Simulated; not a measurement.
**RbCl and its elements: formation energy from the elements, by script**

The task is a formation energy from the elements, for RbCl and its elements.

The COD entry's cell or inner coordinates are ideal or old and differ from later refinements, so a difference from it is no clean test against experiment.

Computed with an electronic-structure code through its Python package. Level of theory: DFT PBE, plane waves, PAW.

**Measured values to compare with.**

From a printed reference work, data compilation, for a bulk crystal of RbCl at 300.15 K: lattice constant a 6.581 Å.

The results are compared with them further down.

### Step 1. The structure

RbCl Fm-3m: It takes space group Fm-3m (No. 225, cubic). The conventional cell has a = 6.548 Å, b = 6.548 Å, c = 6.548 Å, α = 90.00°, β = 90.00°, γ = 90.00°. Around Rb (site symmetry m-3m) lie 6 Cl at 3.27 Å. Cl (site symmetry m-3m) is surrounded by 6 Rb at 3.27 Å.

Rb Im-3m: It takes space group Im-3m (No. 229, cubic). Conventional cell: a = 5.605 Å, b = 5.605 Å, c = 5.605 Å, α = 90.00°, β = 90.00°, γ = 90.00°.

Cl Cmce: Symmetry: Cmce, No. 64, orthorhombic system. Conventional cell: a = 6.290 Å, b = 4.500 Å, c = 8.210 Å, α = 90.00°, β = 90.00°, γ = 90.00°. Cl (site symmetry m) is surrounded by 1 Cl at 2.02 Å.

The script holds or builds the structure itself.

### Step 2. The code

run_formation.py

```python
"""Is RbCl bound against its elements, after relaxing cells and atoms."""

from collections import Counter

import dft as az
import numpy as np

params = {
    "ecut": 550,
    "k_spacing": 0.14,
    "occupations": "cold",
    "smearing_width": 0.05,
}

PHASES = {
    "RbCl": (
        [(0.0, 3.274, 3.274), (3.274, 0.0, 3.274), (3.274, 3.274, 0.0)],
        [
            ("Rb", (0.0, 0.0, 0.0)),
            ("Cl", (0.5, 0.5, 0.5)),
        ],
    ),
    "Rb": (
        [(-2.8025, 2.8025, 2.8025), (2.8025, -2.8025, 2.8025), (2.8025, 2.8025, -2.8025)],
        [
            ("Rb", (0.0, 0.0, 0.0)),
        ],
    ),
    "Cl": (
        [(3.145, -2.25, 0.0), (3.145, 2.25, 0.0), (0.0, 0.0, 8.21)],
        [
            ("Cl", (0.87, 0.13, 0.1)),
            ("Cl", (0.63, 0.37, 0.6)),
            ("Cl", (0.13, 0.87, 0.9)),
            ("Cl", (0.37, 0.63, 0.4)),
        ],
    ),
}


def build(vectors, sites):
    crystal = az.Crystal(lattice=az.Lattice.of(vectors))
    for symbol, position in sites:
        crystal = crystal.atom(symbol, position)
    return crystal


def solve(name, crystal):
    calc = crystal.calculation()
    calc = calc.functional(az.Functional.PBE).basis(params["ecut"])
    calc = calc.kpoints(spacing=params["k_spacing"])
    calc = calc.occupations(params["occupations"], width=params["smearing_width"])
    calc = calc.stress()
    calc = calc.relax(force_tolerance=0.03, max_steps=40, cell=True)
    return calc.run(threads=1)


def counts(outcome):
    return Counter(site.symbol for site in outcome.lattice.sites)

def formation_energy(outcome, mu):
    n = counts(outcome)
    return (outcome.report["energy_sigma0_ev"] - sum(k * mu[element] for element, k in n.items())) / sum(n.values())


def volume_per_atom(outcome):
    return abs(np.linalg.det(outcome.lattice.cell_ang)) / len(outcome.lattice.sites)


def main() -> None:
    phases = {name: build(*cell) for name, cell in PHASES.items()}

    done = {}
    for name, crystal in phases.items():
        done[name] = solve(name, crystal)
        print(f"{name}: {done[name].report['energy_sigma0_ev']:.4f} eV, {len(done[name].lattice.sites)} atoms")

    # chemical potentials of the elements at zero temperature
    references = {"Rb": "Rb", "Cl": "Cl"}
    mu = {element: done[name].report["energy_sigma0_ev"] / len(done[name].lattice.sites) for element, name in references.items()}

    target = done["RbCl"]
    heat = formation_energy(target, mu)
    for element, value in mu.items():
        print(f"mu({element}) = {value:.4f} eV from {references[element]}, {volume_per_atom(done[references[element]]):.2f} A^3/atom")
    print(f"formation energy of RbCl: {heat:.4f} eV/atom = {96.4853 * heat:.1f} kJ/mol of atoms")


if __name__ == "__main__":
    main()
```

### Step 3. What the engine is handed

The package turns the script's settings into the engine's input (first run):

```yaml
crystal:
  lattice:
    - [0.0, 3.274, 3.274]
    - [3.274, 0.0, 3.274]
    - [3.274, 3.274, 0.0]
  atoms:
    - { symbol: Rb, position: [0.0, 0.0, 0.0] }
    - { symbol: Cl, position: [0.5, 0.5, 0.5] }
basis:
  ecutwfc: 550.0
kpoints:
  mp_grid:
    kspacing: 0.14
hamiltonian:
  xc: pbe
scf:
  occupations:
    method: cold
    width: 0.05
relax:
  f_tol: 0.03
  max_steps: 40
  cell: {}
output:
  stress: true
```

### Step 4. Running it

Started as:

```bash
python run_formation.py
```

Log:

```text
RbCl: -4350.7652 eV, 2 atoms
Rb: -3267.3475 eV, 1 atoms
Cl: -4317.9925 eV, 4 atoms
mu(Rb) = -3267.3475 eV from Rb, 91.01 A^3/atom
mu(Cl) = -1079.4981 eV from Cl, 35.36 A^3/atom
formation energy of RbCl: -1.9598 eV/atom = -189.1 kJ/mol of atoms
```

Wall time 2.3 min (1 thread of Intel Xeon 6975P-C (Granite Rapids), shared host); peak memory 0.98 GiB.

### Step 5. Inputs of later runs

The engine's inputs for the other runs:

Run 2, against run 1:

```diff
@@ -3,3 +3,3 @@
-    - [0.0, 3.274, 3.274]
-    - [3.274, 0.0, 3.274]
-    - [3.274, 3.274, 0.0]
+    - [-2.8025, 2.8025, 2.8025]
+    - [2.8025, -2.8025, 2.8025]
+    - [2.8025, 2.8025, -2.8025]
@@ -8 +7,0 @@
-    - { symbol: Cl, position: [0.5, 0.5, 0.5] }
```

Run 3, against run 1:

```diff
@@ -3,3 +3,3 @@
-    - [0.0, 3.274, 3.274]
-    - [3.274, 0.0, 3.274]
-    - [3.274, 3.274, 0.0]
+    - [3.145, -2.25, 0.0]
+    - [3.145, 2.25, 0.0]
+    - [0.0, 0.0, 8.21]
@@ -7,2 +7,4 @@
-    - { symbol: Rb, position: [0.0, 0.0, 0.0] }
-    - { symbol: Cl, position: [0.5, 0.5, 0.5] }
+    - { symbol: Cl, position: [0.87, 0.13, 0.1] }
+    - { symbol: Cl, position: [0.63, 0.37, 0.6] }
+    - { symbol: Cl, position: [0.13, 0.87, 0.9] }
+    - { symbol: Cl, position: [0.37, 0.63, 0.4] }
```

### Step 6. The runs side by side

One row for each of the 3 runs:

```
run          system  space group at the end  energy (eV/atom)  from the elements (meV/atom)  final volume (Å³/atom)  SCF cycles in all  CPU time (s)
  1  RbCl (2 atoms)                   Fm-3m        -2175.3826                       -1959.8                   37.57                 25           9.7
  2     Rb (1 atom)                   Im-3m        -3267.3475                           0.0                   91.01                 14           6.4
  3    Cl (4 atoms)                    Cmce        -1079.4981                           0.0                   35.36                 56           120
```

Energies are extrapolated to zero smearing width, as in the script. Totals carry meaning only in balanced differences at one level of theory.

### Step 7. Path of the relaxation of run 1

The steps of the relaxation:

```csv
step,energy from step 1 (eV/cell),largest force component (eV/Å),pressure (GPa),volume (Å³)
1,0.0000,0.0000,1.15,70.19
2,-0.0127,0.0000,0.52,72.66
3,-0.0166,0.0000,0.06,74.84
4,-0.0167,0.0000,0.00,75.14
5,-0.0167,0.0000,0.00,75.14
```

Step 1 is the start. Step 5 repeats the geometry before it on a plane-wave basis chosen anew for that cell, so its energy need not be comparable with the rows above.

Lengths and angles in the start's conventional setting:

|  | before | after | change |
| --- | --- | --- | --- |
| a (Å) | 6.548 | 6.698 | +2.3 % |
| b (Å) | 6.548 | 6.698 | +2.3 % |
| c (Å) | 6.548 | 6.698 | +2.3 % |
| volume (Å³/atom) | 35.09 | 37.57 | +7.1 % |
| shortest distance (Å) | 3.274 | 3.349 | +2.3 % |
| space group (0.01 Å) | Fm-3m | Fm-3m | same |

Forces and stress were held to the start's 48 operations: a distortion of lower symmetry was not tested.

### Step 8. The relaxation of run 2, step by step

Step by step:

| step | energy from step 1 (eV/cell) | largest force component (eV/Å) | pressure (GPa) | volume (Å³) |
| --- | --- | --- | --- | --- |
| 1 | 0.0000 | 0.0000 | 0.10 | 88.04 |
| 2 | -0.0002 | 0.0000 | 0.09 | 88.33 |
| 3 | -0.0010 | 0.0000 | 0.00 | 91.01 |
| 4 | -0.0010 | 0.0000 | 0.00 | 91.01 |

Step 1 is the start. Step 4 repeats the geometry before it on a plane-wave basis chosen anew for that cell, so its energy need not be comparable with the rows above.

Lengths and angles in the start's conventional setting:

|  | before | after | change |
| --- | --- | --- | --- |
| a (Å) | 5.605 | 5.667 | +1.1 % |
| b (Å) | 5.605 | 5.667 | +1.1 % |
| c (Å) | 5.605 | 5.667 | +1.1 % |
| volume (Å³/atom) | 88.04 | 91.01 | +3.4 % |
| shortest distance (Å) | 4.854 | 4.908 | +1.1 % |
| space group (0.01 Å) | Im-3m | Im-3m | same |

Forces and stress were held to the start's 48 operations: a distortion of lower symmetry was not tested.

### Step 9. Summary of results

```
                                quantity            value
                        formation energy  -1.9598 eV/atom
                           runs compared                3
energy of RbCl (run 1) from the elements   -1960 meV/atom
```

The formation energy is negative: it is stable against its elements at zero temperature, which says nothing yet of competing compounds. The formation energy is -1.960 eV an atom (-189.1 kJ per mole of atoms), so RbCl lies below the reference phases. Against the measured lattice constant a of RbCl, 6.581 Å (300.15 K; a printed reference work, data compilation), the calculated 6.698 Å is off by +1.8 %. That is the cell relaxed with PBE, without thermal expansion or zero-point motion. In run 1, over 3 moves the cell grew by 7.1 % in volume, and the space group stayed Fm-3m. In run 2, over 2 moves the cell grew by 3.4 % in volume, and the space group stayed Im-3m. What to keep in mind:
- The compound is the structure given, not necessarily its lowest; energies are at zero temperature, with no correction for gases. A semilocal functional's error on such energies is often 0.05 to 0.1 eV an atom, and 0.1 to 0.3 eV against gases such as O2 or F2.
